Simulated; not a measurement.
# SnS2 (Berndtite-2T) (P-3m1): a series of runs

The runs below take SnS2 (Berndtite-2T) through band structure, with r2SCAN0, B3LYP, PBE0, HSE06, r2SCAN.

Program: an electronic-structure code. These are calculated values, not measurements. Logs are shortened: lines on timing, memory, paths and dates and some standing lists are left out, and cuts for length are marked.

### 1 The crystal as given

The structure is trigonal, space group P-3m1 (No. 164). The conventional cell has a = 3.639 Å, b = 3.639 Å, c = 5.868 Å, α = 90.00°, β = 90.00°, γ = 120.00°. Sn (site symmetry -3m) is surrounded by 6 S at 2.56 Å. Around S (site symmetry 3m) lie 3 Sn at 2.56 Å.

### 2 Band structure, r2SCAN0

Contents of input.yaml:

```yaml
crystal:
  lattice:
    - [3.639, 0.0, 0.0]
    - [-1.8195, 3.1514664444, 0.0]
    - [0.0, 0.0, 5.868]
  atoms:
    - { symbol: Sn, position: [0.0, 0.0, 0.0] }
    - { symbol: S, position: [0.6666666667, 0.3333333333, 0.75] }
    - { symbol: S, position: [0.3333333333, 0.6666666667, 0.25] }
hamiltonian:
  xc: r2scan0
  pseudopotentials: { kind: paw }
kpoints:
  mp_grid: { grid: [4, 4, 3] }
  band_path:
    path:
      - [[0.0, 0.0, 0.0], [0.5, 0.0, 0.0], [0.3333333333, 0.3333333333, 0.0], [0.0, 0.0, 0.0], [0.0, 0.0, 0.5], [0.5, 0.0, 0.5], [0.3333333333, 0.3333333333, 0.5], [0.0, 0.0, 0.5]]
      - [[0.5, 0.0, 0.5], [0.5, 0.0, 0.0]]
      - [[0.3333333333, 0.3333333333, 0.0], [0.3333333333, 0.3333333333, 0.5]]
    npoints: 4
scf:
  occupations: { method: fermi_dirac, width: 0.05 }
  n_extra_bands: 7
output:
  forces: true
  stress: true
  eigenvalues: true
  fatbands: false
```

Potentials or basis: built-in PAW.

Launch:

```console
dft run input.yaml --threads 2 --pin off --max-ram 5632MiB --backend cpu --events-out ev --progress --plain --runs-dir out
```

Output:

```text
Warning: output.stress: scf.convergence.dr2_threshold = 1e-7 eV (the SCF's general default) is looser than the 3e-10 eV advised for a printed stress (1e-10 eV for each atom of the cell: 3). What an SCF threshold leaves in a stress goes as its square root, and in the free energy as the threshold itself, and one threshold admits the most on a small cell: of the crystals measured, under no hybrid functional and no lock of the moments, on runs that ended without the residual-converged pass, on stresses that held no estimate of that error, the worst erred by over 100 MPa in a component at 1e-7 eV an atom and by under 5 at 1e-10. Set scf.convergence.dr2_threshold to 3e-10 eV or tighter. The threshold is an SCF's pass mark: one that does not reach it within its budget of iterations ends unconverged, or closes short of it on a stop that the run arms, and scf.convergence.dr2_threshold's page says what that costs each kind of run
Warning: output.stress: scf.exx.energy_threshold = 1e-6 eV is looser than the 3e-8 eV advised for a stress under a hybrid functional (1e-8 eV for each atom of the cell: 3). Every SCF of the exchange loop can meet its threshold on dr2 while the loop round them stops early: no threshold on dr2 bounds what that leaves in the stress. Set scf.exx.energy_threshold to 3e-8 eV or tighter. The threshold is the loop's pass mark: a loop that does not reach it within its budget of cycles ends unconverged, and scf.exx.energy_threshold's page has the law
Warning: RAYON_NUM_THREADS=2 ignored (pool sized by the plan → 2); use --threads N
scf.n_extra_bands = 7 over 13 filled bands (N_el = 26.0): the run solves 20 bands
Engine: dft, x86_64-unknown-linux-gnu
Pseudopotentials: kind: paw
Pseudopotential: Sn, paw, valence charge 14, recommended cutoff 500 eV (meta_gga), Sn.paw
Pseudopotential: S, paw, valence charge 6, recommended cutoff 500 eV (meta_gga), S.paw
Functional definition: r2SCAN0
  parameter a = 0.25
  parameter k0 = 0.174
  parameter k1 = 0.065
  parameter a1 = 4.9479
  exchange = (1 - a)*r2scan_x(k0 = k0, k1 = k1, a1 = a1) + a*exact_x
  correlation = r2scan_c
Crystal: 3 atoms, lattice volume = 67.295 Å³
Basis set: ecut = 500 eV, 1737 PW (Γ), exchange–correlation on 108×108×180 points (64 copies of the dense FFT grid, shifted against one another)
Bands: 20, of which v1, the nominal top of the filled ones, is band 13 counted from 1 (12 counted from 0)
Symmetry: 12 space group operations
Space group: P-3m1 (ITA 164), of the structure as read, at distance tolerance 4.1e-5 Å
k-points: 9 of 48
Non-local potential: Sn, projectors of the file, l = 0: 2, l = 1: 2, l = 2: 2, l = 3: 2
Non-local potential: S, projectors of the file, l = 0: 2, l = 1: 2, l = 2: 2
PAW form: soft (Blöchl's): semilocal exchange-correlation on the pseudo side does not see the compensation charge
PAW frozen core: Sn, regenerated for the run's functional, and the local potential with it (the file was generated under x = pbe(κ = 0.804, μ = 0.2195149727645171), c = pbe(β = 0.06672455060314922))
PAW frozen core: S, regenerated for the run's functional, and the local potential with it (the file was generated under x = pbe(κ = 0.804, μ = 0.2195149727645171), c = pbe(β = 0.06672455060314922))
PAW one-centre angular grid: Sn, 590 points (default); XC on 249 of its mesh's 2787 points in the sphere
PAW one-centre angular grid: S, 302 points (default); XC on 160 Gauss nodes
Initial density: superposition of atomic densities (neutral atoms: chi_scale 0, normalization atom), corrected by the library's trained network
Initial wavefunctions: pseudopotential atomic-orbital guess
Functional: x = r2scan, c = r2scan; τ floored in thin density (d = 2e-4 eV/Å³), warm-up for x = 0.75 r2scan + 0.25 exact, c = r2scan; τ floored in thin density (d = 2e-4 eV/Å³)
SCF iter   1: F=—  HF=-7851.613647 eV  |F-HF|=—  |Δ(HF+E_count)|=         —  Δρ=6.39e-3  dr2=1.74e-2  dr2_τ=1.86e-2  ethr=1.77e-3  ⟨swp⟩=13.4  Hψ=950  notcnv=0
preconditioner: auto → none  [insulator: Δε(μ)=1.737 eV  Ē_g=18.675 eV  σ=0.050 eV  W_gap=1.00  n_scr=22 (ndim 8)  ℏωp=23.1 eV  f_vac=0.022  D(μ)=0.00/eV (n_scr^D=0)]
SCF iter   2: F=—  HF=-7851.646335 eV  |F-HF|=—  |Δ(HF+E_count)|=   3.27e-2  Δρ=3.34e-3  dr2=4.15e-3  dr2_τ=5.81e-5  ethr=6.69e-5  ⟨swp⟩=4.1  Hψ=511  notcnv=0  defer=5
SCF iter   3: F=—  HF=-7851.646991 eV  |F-HF|=—  |Δ(HF+E_count)|=   6.56e-4  Δρ=1.13e-3  dr2=2.77e-3  dr2_τ=4.72e-5  ethr=1.60e-5  ⟨swp⟩=3.2  Hψ=386  notcnv=0  defer=3
iter 4 solved again at ethr=2.29e-7 eV; its pass at ethr=1.07e-5 eV (dr2=5.95e-5 eV) is discarded
SCF iter   4: F=-7851.646306 eV  HF=-7851.646353 eV  |F-HF|=4.76e-5  |Δ(HF+E_count)|=   6.38e-4  Δρ=2.12e-4  dr2=6.63e-5  dr2_τ=1.50e-6  ethr=2.29e-7  ⟨swp⟩=4.2  Hψ=741  notcnv=0
SCF 1 stopped early in 4 iterations: F = -7851.646306 eV  dr2 = 6.63e-5
Initial density: handed on by an earlier stage of this run
Initial wavefunctions: those handed on with the density
Functional: x = 0.75 r2scan + 0.25 exact, c = r2scan; τ floored in thin density (d = 2e-4 eV/Å³)
Frozen-core exchange: fock
SCF iter   1: F=—  HF=-7851.015065 eV  |F-HF|=—  |Δ(HF+E_count)|=         —  Δρ=3.18e-3  dr2=4.34e-3  dr2_τ=2.92e-4  ethr=2.55e-6  ⟨swp⟩=8.1  Hψ=906  notcnv=0
preconditioner: auto → none  [insulator: Δε(μ)=3.184 eV  Ē_g=14.439 eV  σ=0.050 eV  W_gap=1.00  n_scr=22 (ndim 8)  ℏωp=18.1 eV  f_vac=0.022  D(μ)=0.00/eV (n_scr^D=0)]
SCF iter   2: F=—  HF=-7851.014746 eV  |F-HF|=—  |Δ(HF+E_count)|=   3.19e-4  Δρ=8.57e-4  dr2=1.37e-3  dr2_τ=6.17e-6  ethr=2.55e-6  ⟨swp⟩=3.3  Hψ=371  notcnv=0
SCF iter   3: F=—  HF=-7851.020792 eV  |F-HF|=—  |Δ(HF+E_count)|=   6.05e-3  Δρ=8.90e-4  dr2=3.91e-4  dr2_τ=7.39e-6  ethr=2.00e-6  ⟨swp⟩=4.0  Hψ=474  notcnv=0
SCF iter   4: F=—  HF=-7851.020793 eV  |F-HF|=—  |Δ(HF+E_count)|=   8.67e-7  Δρ=2.28e-4  dr2=7.44e-5  dr2_τ=4.42e-7  ethr=1.35e-6  ⟨swp⟩=2.0  Hψ=299  notcnv=0
SCF iter   5: F=—  HF=-7851.020995 eV  |F-HF|=—  |Δ(HF+E_count)|=   2.03e-4  Δρ=1.77e-4  dr2=3.25e-5  dr2_τ=2.87e-7  ethr=1.24e-7  ⟨swp⟩=4.0  Hψ=479  notcnv=0
SCF iter   6: F=-7851.020987 eV  HF=-7851.020987 eV  |F-HF|=7.01e-9  |Δ(HF+E_count)|=   8.05e-6  Δρ=2.78e-5  dr2=1.18e-6  dr2_τ=9.42e-8  ethr=1.08e-7  ⟨swp⟩=3.0  Hψ=337  notcnv=0
SCF 2 stopped early in 6 iterations: F = -7851.020987 eV  dr2 = 1.18e-6
  Residual-converged pass: ⟨swp⟩=4.6  Hψ=491  notcnv=0  max |occ|·‖R‖ = 5.9e-6 eV (tolerance 6.7e-6 eV)  dr2=1.23e-6  dr2_τ=1.18e-7  dr2_onsite=4.37e-8  max |Δocc| = 1.4e-19
hybrid outer 1: dexx = +6.963e-3 eV, tail = 1.94e-5 eV
Frozen-core exchange: fock
SCF iter   1: F=—  HF=-7851.020940 eV  |F-HF|=—  |Δ(HF+E_count)|=         —  Δρ=1.43e-5  dr2=1.57e-7  dr2_τ=8.50e-9  ethr=3.74e-7  ⟨swp⟩=6.1  Hψ=498  notcnv=0
preconditioner: auto → none  [insulator: Δε(μ)=3.221 eV  Ē_g=14.449 eV  σ=0.050 eV  W_gap=1.00  n_scr=22 (ndim 8)  ℏωp=18.1 eV  f_vac=0.023  D(μ)=0.00/eV (n_scr^D=0)]
SCF iter   2: F=—  HF=-7851.020941 eV  |F-HF|=—  |Δ(HF+E_count)|=   3.38e-7  Δρ=9.56e-6  dr2=4.98e-8  dr2_τ=1.20e-9  ethr=5.06e-10  ⟨swp⟩=5.0  Hψ=493  notcnv=0  defer=2
SCF iter   3: F=—  HF=-7851.020941 eV  |F-HF|=—  |Δ(HF+E_count)|=   5.85e-9  Δρ=4.22e-6  dr2=6.54e-9  dr2_τ=3.64e-10  ethr=1.74e-10  ⟨swp⟩=3.0  Hψ=335  notcnv=0
SCF iter   4: F=-7851.020941 eV  HF=-7851.020941 eV  |F-HF|=1.11e-9  |Δ(HF+E_count)|=   1.64e-8  Δρ=1.14e-6  dr2=1.67e-9  dr2_τ=1.91e-11  ethr=1.91e-11  ⟨swp⟩=4.6  Hψ=488  notcnv=0  defer=4
SCF 3 converged in 4 iterations: F = -7851.020941 eV  dr2 = 1.67e-9
  Residual-converged pass: ⟨swp⟩=3.8  Hψ=427  notcnv=0  max |occ|·‖R‖ = 5.4e-7 eV (tolerance 5.4e-7 eV)  dr2=1.67e-9  dr2_τ=1.95e-11  dr2_onsite=6.38e-11  max |Δocc| = 6.6e-23
hybrid outer 2: dexx = +2.188e-7 eV, tail = 6.29e-9 eV, Δε = 1.64e-3 eV (about 5.12e-5 eV left of the loop's levels), ΔF = 5.14e-3 eV/Å (tail 5.45e-4)
NSCF: frozen V_eff on 39 k-points
hybrid SCF converged: 2 outer / 10 inner (+4 warm-up), last move |dexx| = 2.19e-7 eV, tail = 6.29e-9 eV
Stability not checked: this state was not tested for a lower state beside it, because the functional holds exact exchange (a hybrid, or Hartree-Fock), whose exchange loop this test does not read (fock_operator; see scf.lower_state_search)
Free energy (F): -7851.020941 eV
Frozen-core exchange: fock
Harris-Foulkes:  -7851.020941 eV  (|F-HF|=1.11e-9)
Internal energy: -7851.020941 eV  (E = F + TS)
E sigma→0 (E₀):  -7851.020941 eV
Fermi energy:    7.092538 eV
--- Per-component energies (eV) ---
  E_band       = -180.081797
  E_kinetic    = 400.089666
  E_local      = -1574.635445  (includes V_loc(G=0)·N_el)
  E_nonlocal   = 25.459078
  E_hartree    = 838.964787
  E_xc         = -427.207690
  E_vxc        = -221.189397  (∫ρ·V_xc dr)
  E_exx        = -70.011447  (= α·E_x^exact, valence–valence)
  E_paw        = -5444.470461  (= ΣΔE_a)
  E_vpaw       = -357.326028  (= ΣTr[D̂ρ^β])
  E_aug_tail   = 0.000002  (compensation charges beyond the density's cutoff)
  E_vtau       = 9.612759  (kinetic-family band-sum trace: ∫τ·v_τ [+ j·A + Jᵃ·Aᵃ] dr)
  E_ewald      = -1599.657904
  E_core_change = 0.448472  (= ΣΔE_core)
  E_smearing   = -0.000000  (= −TS)
  E_closure    = 0.000000  (closes the sum)
  Σ components = -7851.020941   (vs F -7851.020941, Δ=0.00e0)
--- Forces (eV/Å), atoms counted from 1 ---
  atom   1  Sn    -0.00000000     0.00000000     0.00000000
  atom   2  S      0.00000000    -0.00000000     0.41777671
  atom   3  S      0.00000000     0.00000000    -0.41777671
  max |Σ_I F_I| component: 1.67e-16 eV/Å
--- Stress (GPa, compression-positive) ---
        0.529416       0.000000       0.000000
        0.000000       0.529416      -0.000000
        0.000000      -0.000000      -0.903776
  P = ⅓ Tr σ = 0.0517 GPa (0.517 kbar)
--- Band table (eV; the first three rows and the last of 9) ---
  k-point 0: bands = ["-17.9771", "-17.9771", "-17.8974", "-17.8728", "-17.8728", "-10.1263", "-7.8310", "-0.7270", "4.8082", "4.8082", "5.1485", "5.1485", "5.5124", "9.4476", "11.1707", "13.0991", "13.0991", "16.6913", "17.3037", "17.3037"]
  k-point 1: bands = ["-17.9772", "-17.9772", "-17.8972", "-17.8728", "-17.8728", "-9.9818", "-8.1467", "0.1799", "3.9039", "4.7276", "4.7276", "5.2683", "5.2683", "10.4185", "11.2521", "12.8677", "12.8677", "16.6879", "16.8127", "16.8127"]
  k-point 2: bands = ["-18.0249", "-17.9554", "-17.8936", "-17.8660", "-17.8596", "-9.3689", "-7.3689", "-0.7027", "1.6349", "3.1342", "3.4367", "5.3059", "5.3979", "10.0558", "12.3440", "13.9393", "14.0498", "14.9187", "16.4748", "18.0604"]
  k-point 8: bands = ["-18.0401", "-17.9780", "-17.8855", "-17.8641", "-17.8352", "-8.0245", "-7.1723", "-1.8292", "0.7651", "1.6496", "2.5428", "4.3207", "5.1825", "10.1984", "12.9206", "14.0204", "14.8794", "15.4410", "16.0056", "17.8840"]
```

Wall time 7.6 min (2 threads of Intel Xeon at 2.50GHz (Skylake/Cascade Lake), shared host); peak memory 1 GiB.

What came out:

```
Free energy             : -7851.0209 eV
Pressure                : 0.1 GPa
Largest force           : 0.418 eV/Å
Band gap on the k mesh  : 3.22 eV, indirect (least direct gap 3.76 eV)
Band gap along the path : 3.22 eV, indirect (least direct gap 3.73 eV)
```

Forces in eV/Å, atoms in the order of the input:
```
Sn   0.000  0.000  0.000
S    0.000  0.000  0.418
S    0.000  0.000 -0.418
```

Levels at the corners of the path, in eV from the valence-band top:
```csv
point,band 11,band 12,band 13,band 14,band 15,band 16
Γ,-0.38,-0.38,-0.02,3.92,5.64,7.57
M,-2.88,-1.12,-0.30,3.46,6.52,7.90
K,-3.60,-1.59,-1.59,3.85,9.35,9.35
Γ,-0.38,-0.38,-0.02,3.92,5.64,7.57
A,-0.82,-0.23,-0.23,5.14,5.75,7.27
L,-2.02,-0.83,-0.70,3.27,6.68,7.61
H,-4.03,-0.39,-0.39,5.09,7.47,7.47
A,-0.82,-0.23,-0.23,5.14,5.75,7.27
L,-2.02,-0.83,-0.70,3.27,6.68,7.61
M,-2.88,-1.12,-0.30,3.46,6.52,7.90
K,-3.60,-1.59,-1.59,3.85,9.35,9.35
H,-4.03,-0.39,-0.39,5.09,7.47,7.47
```

Caveat: the k mesh is coarse (spacing up to 0.50 Å⁻¹), so the values aren't converged, least of all with exact exchange; spin-orbit coupling is left out, which moves the levels of the heavy elements; the PAW data sets come from PBE, with cores solved anew for the run's functional, which leaves a small shift of forces and pressure; the thresholds are loose for stress.

### 3 Band structure, B3LYP

input.yaml, as its differences from that of step 2:

```diff
@@ -10,3 +10,3 @@
 hamiltonian:
-  xc: r2scan0
+  xc: b3lyp
   pseudopotentials: { kind: paw }
```

Potentials or basis: built-in PAW.

Launch:

```console
dft run input.yaml --threads 2 --pin off --max-ram 5632MiB --backend cpu --events-out ev --progress --plain --runs-dir out
```

Wall time 5.2 min (2 threads of Intel Xeon at 2.50GHz (Skylake/Cascade Lake), shared host); peak memory 0.78 GiB.

Results (log left out):

* Free energy: -7853.2901 eV
* Pressure: 5.4 GPa
* Band gap on the k mesh: 2.67 eV, indirect (least direct gap 3.21 eV)
* Band gap along the path: 2.66 eV, indirect (least direct gap 3.16 eV)

Stress tensor (GPa, compression positive):
```
6.35 0.00 0.00
0.00 6.35 0.00
0.00 0.00 3.62
```

Levels at the corners of the path, in eV from the valence-band top:
```csv
point,band 10,band 11,band 12,band 13,band 14,band 15,band 16,band 17
Γ,-0.70,-0.36,-0.36,-0.03,3.18,5.11,6.92,6.92
M,-2.97,-2.74,-1.08,-0.29,2.93,5.94,7.48,7.65
K,-3.78,-3.44,-1.52,-1.52,3.27,8.61,8.61,9.43
Γ,-0.70,-0.36,-0.36,-0.03,3.18,5.11,6.92,6.92
A,-0.80,-0.80,-0.21,-0.21,4.41,5.19,6.63,6.63
L,-2.56,-1.93,-0.80,-0.67,2.71,6.15,7.02,7.99
H,-4.37,-3.84,-0.36,-0.36,4.41,6.85,6.85,8.67
A,-0.80,-0.80,-0.21,-0.21,4.41,5.19,6.63,6.63
L,-2.56,-1.93,-0.80,-0.67,2.71,6.15,7.02,7.99
M,-2.97,-2.74,-1.08,-0.29,2.93,5.94,7.48,7.65
K,-3.78,-3.44,-1.52,-1.52,3.27,8.61,8.61,9.43
H,-4.37,-3.84,-0.36,-0.36,4.41,6.85,6.85,8.67
```

Caveat: the k mesh is coarse (spacing up to 0.50 Å⁻¹), so the values aren't converged, least of all with exact exchange; spin-orbit coupling is left out, which moves the levels of the heavy elements; this functional lacks dispersion, which binds the layers, so the pressure and a relaxed spacing across them are unreliable; the PAW data sets come from PBE, with cores solved anew for the run's functional, which leaves a small shift of forces and pressure; the thresholds are loose for stress.

(Continued in part 2 of 2.)
